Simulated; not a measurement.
The calculation used DFT PBE, scalar-relativistic, plane waves, PAW. Settings: cutoff 420 eV, Γ-centred meshes no coarser than 0.19 Å⁻¹ for metals and 0.3 Å⁻¹ for insulators (2π included), Gaussian smearing.

All energies are static (0 K, no zero-point motion). Only the structures computed here compete, so a lower one can exist. The k mesh leaves about 4 meV/atom of noise in metals. No run is spin-polarised.

4 distinct structures were compared, and 2 of them are shown here.

Problem. Order these relaxed structures of GaP by energy, lowest first, with the energy over the lowest of them.
A.

Space group F-43m (No. 216). a = 5.505 Å, b = 5.505 Å, c = 5.505 Å, α = 90.00°, β = 90.00°, γ = 90.00°
```json
{"atom": "Ga", "site": "4a", "symmetry": "-43m", "x": "0.0000", "y": "0.0000", "z": "0.0000"}
{"atom": "P", "site": "4d", "symmetry": "-43m", "x": "0.2500", "y": "0.2500", "z": "0.7500"}
```

B.

Space group R-3m:H (No. 166). a = 3.885 Å, b = 3.885 Å, c = 19.304 Å, α = 90.00°, β = 90.00°, γ = 120.00°
```json
{"atom": "Ga", "site": "6c", "symmetry": "3m", "x": "0.6667", "y": "0.3333", "z": "0.7689"}
{"atom": "P", "site": "6c", "symmetry": "3m", "x": "0.3333", "y": "0.6667", "z": "0.7242"}
```

Solution. A (0 meV/atom), B (130 meV/atom).

Cost: 2 runs of about 0.37 core-minutes in all, on Intel Xeon Processor @ 2.70GHz (shared hosts).